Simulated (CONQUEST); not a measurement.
# Nb2InSe4 in CONQUEST: further runs

Aim: see how the results for Nb2InSe4 move with the level of theory and the settings. Levels: PBE+D2, AM05. Tasks: single point.

Program: CONQUEST 1.3. These are calculated values, not measurements. Logs are shortened: lines on timing, memory, paths and dates and some standing lists are left out, and cuts for length are marked.

## (1) The cell of the first run

The cell holds a slab with vacuum, 14 atoms: a = 3.460 Å, b = 5.993 Å, c = 27.640 Å, α = 90.00°, β = 90.00°, γ = 90.00°.

## (2) Single point, PBE+D2 (the (0 0 1) slab of NbInSe2, cut from the database cell, not relaxed)

Conquest_input

```
IO.Title Nb2InSe4
IO.Coordinates coords.dat
IO.FractionalAtomicCoords T
IO.Iprint 2
IO.Iprint_init 1
General.NumberOfSpecies 3
General.PseudopotentialType hamann
General.DistanceUnits A
General.DFT_D2 T
AtomMove.TypeOfRun static
AtomMove.FullStress T
Grid.GridCutoff 30
DM.SolutionMethod diagon
Diag.MPMesh T
Diag.GammaCentred F
Diag.MPMeshX 4
Diag.MPMeshY 2
Diag.MPMeshZ 1
Diag.kT 0.00367493
minE.SCTolerance 1e-5
SC.MaxIters 100
IO.AtomChargeOutput T
SC.KerkerPreCondition T
SC.KerkerFactor 0.3
SC.LinearMixingFactor 0.3
General.NeutralAtomProjector T
IO.DumpESPot T
%block ChemicalSpeciesLabel
1 78.960 Se
2 92.910 Nb
3 114.820 In
%endblock
```

coords.dat

```
    3.4598176360     0.0000000000     0.0000000000
    0.0000000000     5.9925799310     0.0000000000
    0.0000000000     0.0000000000    27.6402105240
14
  0.0000000050   0.3333333350   0.7286561910 1 T T T
  0.5000000050   0.8333333350   0.7286561910 1 T T T
  0.0000000000   0.0000000000   0.6683700990 2 T T T
  0.5000000000   0.5000000000   0.6683700990 2 T T T
  0.0000000050   0.3333333350   0.6080840060 1 T T T
  0.5000000050   0.8333333350   0.6080840060 1 T T T
  0.0000000050   0.3333333350   0.5000000000 3 T T T
  0.5000000050   0.8333333350   0.5000000000 3 T T T
  0.0000000050   0.3333333350   0.3919159940 1 T T T
  0.5000000050   0.8333333350   0.3919159940 1 T T T
  0.0000000000   0.0000000000   0.3316299010 2 T T T
  0.5000000000   0.5000000000   0.3316299010 2 T T T
  0.0000000050   0.3333333350   0.2713438090 1 T T T
  0.5000000050   0.8333333350   0.2713438090 1 T T T
```

Potentials or basis: PseudoDojo NC PBE, DZ, grid cutoff 30 Ha.

Run with:

```console
OMP_NUM_THREADS=1 Conquest
```

Standard output:

```text
Simulation cell dimensions:     3.4598 A  x     5.9926 A  x    27.6402 A

      Atomic coordinates (A )
         Atom         X         Y         Z  Species
            1    0.0000    3.7748   38.0595        1
            2    3.2691    9.4369   38.0595        1
            3    0.0000    0.0000   34.9106        2
            4    3.2691    5.6622   34.9106        2
            5    0.0000    3.7748   31.7617        1
            6    3.2691    9.4369   31.7617        1
            7    0.0000    3.7748   26.1162        3
            8    3.2691    9.4369   26.1162        3
            9    0.0000    3.7748   20.4707        1
           10    3.2691    9.4369   20.4707        1
           11    0.0000    0.0000   17.3218        2
           12    3.2691    5.6622   17.3218        2
           13    0.0000    3.7748   14.1729        1
           14    3.2691    9.4369   14.1729        1

         Monkhorst-Pack mesh:   4 x   2 x   1
         Monkhorst-Pack mesh shift:     0.000000   0.000000   0.000000
        This calculation includes non-local pseudopotentials,
         with a maximum core radius of      8.41238623

    Job title: Nb2InSe4
    Job to be run: static calculation

[... 5 lines left out ...]
      Using Fermi-Dirac smearing

    Integration grid size:     20 x   32 x  144

    Integration grid spacing:  0.173 A  x 0.187 A  x 0.192 A

    Number of species:  3
    --------------------------------------------------------
    |   #  mass (au)  Charge (e)  SF Rad (A )  NSF  Label  |
    --------------------------------------------------------
    |   1     78.960      16.000        3.647   13  Se     |
    |   2     92.910      13.000        4.607   16  Nb     |
    |   3    114.820      13.000        4.799   13  In     |
    --------------------------------------------------------
          SCF tolerance:                 0.00001000
          SCF iterations:               100

    The functional used will be GGA PBE96

           radial cut-off to be used is taken to be max PAO cut-off radius for this species:    6.366323

           greatest ang. mom. for making density from PAOs:  2

           radial cut-off to be used is taken to be max PAO cut-off radius for this species:    8.306981

           greatest ang. mom. for making density from PAOs:  2

           radial cut-off to be used is taken to be max PAO cut-off radius for this species:    8.412386

           greatest ang. mom. for making density from PAOs:  2
    Minimum blocs/proc is     1440. Maximum blocs/proc is     1440
    set_atom_dens: In set_atomic_density, electrons :     206.000000000000
 matrix_size & matrix_size_padH =          194         194

    Screened ion int: energy:   -1022.373151006204 Ha

    new_SC_potl: Starting.  Tolerance:  0.10000E-04

    PulayMixSC: Starting Pulay mixing, A_up =  0.300 A_dn =  0.300
    PulayMixSC: Spin non-polarised calculation.
    PulayMixSC: with Kerker preconditioning, q0 =  0.300
          Harris-Foulkes Energy            :     -1352.589480477978668 Ha
          GroundState Energy (E-(1/2)TS)   :     -1352.593821646415108 Ha
          Free Energy (E-TS)               :     -1352.598162814851548 Ha
          DFT Total Energy                 :     -1351.633317320469814 Ha
          Total number of electrons        :       205.999999999998465
    PulayMixSC: Pulay iteration     1 residual:              0.13531E-02
          Harris-Foulkes Energy            :     -1352.503036719709826 Ha
          GroundState Energy (E-(1/2)TS)   :     -1352.507615854052801 Ha
          Free Energy (E-TS)               :     -1352.512194988395777 Ha
          DFT Total Energy                 :     -1351.918269084161011 Ha
          Total number of electrons        :       206.000086996158643
    PulayMixSC: Pulay iteration     2 residual:              0.10121E-02
          Harris-Foulkes Energy            :     -1352.402227480942656 Ha
          GroundState Energy (E-(1/2)TS)   :     -1352.407273786328915 Ha
          Free Energy (E-TS)               :     -1352.412320091714946 Ha
          DFT Total Energy                 :     -1352.126063453450115 Ha
          Total number of electrons        :       206.000305510801155
    PulayMixSC: Pulay iteration     3 residual:              0.30483E-03
          Harris-Foulkes Energy            :     -1352.417555501455581 Ha
          GroundState Energy (E-(1/2)TS)   :     -1352.422304903024497 Ha
          Free Energy (E-TS)               :     -1352.427054304593184 Ha
          DFT Total Energy                 :     -1352.218491117611848 Ha
          Total number of electrons        :       206.000178020480945
    PulayMixSC: Pulay iteration     4 residual:              0.52269E-03
          Harris-Foulkes Energy            :     -1352.387115986459548 Ha
          GroundState Energy (E-(1/2)TS)   :     -1352.392136808839041 Ha
          Free Energy (E-TS)               :     -1352.397157631218533 Ha
          DFT Total Energy                 :     -1352.313240766315175 Ha
          Total number of electrons        :       206.000274468021246
    PulayMixSC: Pulay iteration     5 residual:              0.11951E-03
          Harris-Foulkes Energy            :     -1352.386222340715449 Ha
          GroundState Energy (E-(1/2)TS)   :     -1352.391045129698341 Ha
          Free Energy (E-TS)               :     -1352.395867918681233 Ha
          DFT Total Energy                 :     -1352.353230104640943 Ha
          Total number of electrons        :       206.000232437323234
    PulayMixSC: Pulay iteration     6 residual:              0.14393E-03
          Harris-Foulkes Energy            :     -1352.383546311529017 Ha
          GroundState Energy (E-(1/2)TS)   :     -1352.388389111024026 Ha
          Free Energy (E-TS)               :     -1352.393231910519034 Ha
          DFT Total Energy                 :     -1352.368954175370391 Ha
          Total number of electrons        :       206.000245216899742
    PulayMixSC: Pulay iteration     7 residual:              0.59488E-04
          Harris-Foulkes Energy            :     -1352.383223128067584 Ha
          GroundState Energy (E-(1/2)TS)   :     -1352.388040444332319 Ha
          Free Energy (E-TS)               :     -1352.392857760597053 Ha
          DFT Total Energy                 :     -1352.374100886393762 Ha
          Total number of electrons        :       206.000248287230278
    PulayMixSC: Pulay iteration     8 residual:              0.46241E-04
          Harris-Foulkes Energy            :     -1352.383025521709214 Ha
          GroundState Energy (E-(1/2)TS)   :     -1352.387856980539709 Ha
          Free Energy (E-TS)               :     -1352.392688439369977 Ha
          DFT Total Energy                 :     -1352.376307361541194 Ha
          Total number of electrons        :       206.000255391153132
    PulayMixSC: Pulay iteration     9 residual:              0.26271E-04
          Harris-Foulkes Energy            :     -1352.383129346473424 Ha
          GroundState Energy (E-(1/2)TS)   :     -1352.387958488261575 Ha
          Free Energy (E-TS)               :     -1352.392787630049497 Ha
[... 15 lines left out ...]
          Harris-Foulkes Energy            :     -1352.383097097914515 Ha
          GroundState Energy (E-(1/2)TS)   :     -1352.387903317555583 Ha
          Free Energy (E-TS)               :     -1352.392709537196879 Ha
          DFT Total Energy                 :     -1352.379851471984921 Ha
          Total number of electrons        :       206.000252767343426
    PulayMixSC: Pulay iteration    13 residual:              0.16131E-04
          Harris-Foulkes Energy            :     -1352.383114938947756 Ha
          GroundState Energy (E-(1/2)TS)   :     -1352.387918773979891 Ha
          Free Energy (E-TS)               :     -1352.392722609011798 Ha
          DFT Total Energy                 :     -1352.380037572912215 Ha
          Total number of electrons        :       206.000251680339233
    PulayMixSC: Pulay iteration    14 residual:              0.14736E-04
          Harris-Foulkes Energy            :     -1352.383089371403003 Ha
          GroundState Energy (E-(1/2)TS)   :     -1352.387887817774526 Ha
          Free Energy (E-TS)               :     -1352.392686264146050 Ha
          DFT Total Energy                 :     -1352.380484790215860 Ha
          Total number of electrons        :       206.000251514298583
    PulayMixSC: Pulay iteration    15 residual:              0.13060E-04
          Harris-Foulkes Energy            :     -1352.383053831810457 Ha
          GroundState Energy (E-(1/2)TS)   :     -1352.387849980696501 Ha
          Free Energy (E-TS)               :     -1352.392646129582545 Ha
          DFT Total Energy                 :     -1352.380821121549843 Ha
          Total number of electrons        :       206.000252120442411
    PulayMixSC: Pulay iteration    16 residual:              0.11892E-04
          Harris-Foulkes Energy            :     -1352.383018113852131 Ha
          GroundState Energy (E-(1/2)TS)   :     -1352.387816071154020 Ha
          Free Energy (E-TS)               :     -1352.392614028456137 Ha
          DFT Total Energy                 :     -1352.380871353483826 Ha
          Total number of electrons        :       206.000252605501998
    PulayMixSC: Pulay iteration    17 residual:              0.11042E-04
          Harris-Foulkes Energy            :     -1352.382991304171810 Ha
          GroundState Energy (E-(1/2)TS)   :     -1352.387791441059790 Ha
          Free Energy (E-TS)               :     -1352.392591577947769 Ha
          DFT Total Energy                 :     -1352.380830082035345 Ha
          Total number of electrons        :       206.000253211101011
    PulayMixSC: Pulay iteration    18 residual:              0.10417E-04
          Harris-Foulkes Energy            :     -1352.382956642943327 Ha
          GroundState Energy (E-(1/2)TS)   :     -1352.387755929018340 Ha
          Free Energy (E-TS)               :     -1352.392555215093353 Ha
          DFT Total Energy                 :     -1352.380923941959963 Ha
          Total number of electrons        :       206.000253108374181
    PulayMixSC: Pulay iteration    19 residual:              0.98866E-05
    PulayMixSC: Reached SCF tolerance of  0.98866E-05 after     19 iterations
      | Number of electrons      =       206.000253
      |* band energy as 2Tr[K.H] =      -246.619408557531187 Ha
      |  screened ion-ion energy =     -1022.373151006203557 Ha
      |  Ha correction           =         4.037144046418638 Ha
      |  XC correction           =       -87.261033379126630 Ha
      | GS Energy as E-(1/2)TS   =     -1352.387755929018340 Ha
      | Free Energy as E-TS      =     -1352.392555215093353 Ha
      |* Harris-Foulkes energy   =     -1352.382956642943327 Ha
      |* DFT total energy        =     -1352.380923941959963 Ha
      |  estimated accuracy      =        -0.002032700983364 Ha

    force: Forces on atoms (Ha/A )
    force:  Atom   X              Y              Z
    force:     1  -0.0000001150   0.3476198553   0.1918580118
    force:     2  -0.0000001109   0.3476198553   0.1918580118
    force:     3   0.0000000083   0.0012780290  -0.0330791756
    force:     4   0.0000000083   0.0012780290  -0.0330791756
    force:     5  -0.0000001117   0.3543194318   0.0728082510
    force:     6  -0.0000001089   0.3543194318   0.0728082510
    force:     7   0.0000000014   0.0454731004   0.0000000000
    force:     8   0.0000000029   0.0454731004   0.0000000000
    force:     9  -0.0000001116   0.3543194318  -0.0728082510
    force:    10  -0.0000001089   0.3543194318  -0.0728082510
    force:    11   0.0000000083   0.0012780290   0.0330791756
    force:    12   0.0000000083   0.0012780290   0.0330791756
    force:    13  -0.0000001130   0.3476198554  -0.1918580117
    force:    14  -0.0000001109   0.3476198554  -0.1918580117

    force: Maximum force :        0.35431943(Ha/A ) on atom         5 in y direction
    force: Force Residual:        0.28815776 Ha/A
    force: Total stress:         -8.99183329    -0.00000012    -0.00000001 GPa
                            -0.00000023    -3.78232629    -0.00000000
                             0.00000000    -0.00000000    -4.61192427
    force: Average pressure:      5.79536129 GPa

    force: Finished force
    get_E_and_F: Change in energy during last step of electronic optimisation:  0.34661E-04

    BIBLIOGRAPHY: Please consider citing the following references in the conquest.bib file

    CONQUEST:         Bowler2002pt, Miyazaki2004, Nakata2020
    Basis:            Bowler2019
    DM:               Bowler:2006xr
    Pseudopotentials: Hamann2013, Bowler2019
    XC functional:    Perdew1996
```

Run time: 49 s. Hardware: 1 thread of INTEL XEON PLATINUM 8581C at 2.10GHz (Emerald Rapids), shared host; peak memory 0.82 GiB.

These settings aren't checked as converged (typed here: Diag.GammaCentred = F; General.NeutralAtomProjector = T; minE.SCTolerance = 1e-5): the numbers below hold their error.

What came out:

| Item | Value |
| --- | --- |
| Band gap on the k mesh | none (metal or under the smearing width) |
| Mulliken charges | Se +0.01, -0.26; Nb +0.14; In +0.23 e |
| Work function | 5.20 eV |

Caveat: the k mesh is coarse (spacing up to 0.52 Å⁻¹), so the values aren't converged; a basis that ends near the atoms lowers the work function, often by some tenths of an eV; the log labels positions in bohr as Å; the atomic basis is small; Mulliken charges move with the basis; the box holds several primitive cells, so bands are folded and the points are those of the box's own zone; the real-space grid is too coarse here: the forces don't sum to zero and aren't listed, and the energy moves when atoms move against the grid; the basis of atomic orbitals isn't converged, which shifts pressures, moduli and gaps.

## (3) Single point, AM05 (the (0 0 1) slab of NbInSe2, cut from the database cell, not relaxed)

Conquest_input

```
IO.Title Nb2InSe4
IO.Coordinates coords.dat
IO.FractionalAtomicCoords T
IO.Iprint 2
IO.Iprint_init 1
General.NumberOfSpecies 3
General.PseudopotentialType hamann
General.DistanceUnits A
General.FunctionalType -120135
General.DifferentFunctional T
AtomMove.TypeOfRun static
AtomMove.FullStress T
Grid.GridCutoff 80
DM.SolutionMethod diagon
Diag.MPMesh T
Diag.GammaCentred T
Diag.MPMeshX 6
Diag.MPMeshY 3
Diag.MPMeshZ 1
Diag.kT 0.00183747
minE.SCTolerance 1e-6
Diag.SmearingType 1
Diag.MPOrder 1
SC.MaxIters 100
IO.AtomChargeOutput T
SC.KerkerPreCondition T
SC.KerkerFactor 0.3
SC.LinearMixingFactor 0.3
IO.DumpESPot T
%block ChemicalSpeciesLabel
1 78.960 Se
2 92.910 Nb
3 114.820 In
%endblock
```

coords.dat is that of step 2.

Potentials or basis: PseudoDojo NC LDA, SZP, grid cutoff 80 Ha.

Run with:

```console
OMP_NUM_THREADS=1 Conquest
```

Wall time 1.9 min (1 thread of INTEL XEON PLATINUM 8581C at 2.10GHz (Emerald Rapids), shared host); peak memory 1.3 GiB.

The run converged. Its results:

```
Band gap on the k mesh : none (metal or under the smearing width)
Mulliken charges       : Se -0.13, -0.14; Nb +0.24; In +0.06 e
Work function          : 5.18 eV
```

Stress tensor (GPa, compression positive):
```
-0.23  0.00  0.00
 0.00 -0.28  0.00
 0.00  0.00  0.60
```

Caveat: a basis that ends near the atoms lowers the work function, often by some tenths of an eV; the log labels positions in bohr as Å; the potentials were made for another functional, which shifts forces and pressure; the atomic basis is small; Mulliken charges move with the basis; the real-space grid is too coarse here: the forces don't sum to zero and aren't listed, and the energy moves when atoms move against the grid; the basis of atomic orbitals isn't converged, which shifts pressures, moduli and gaps.
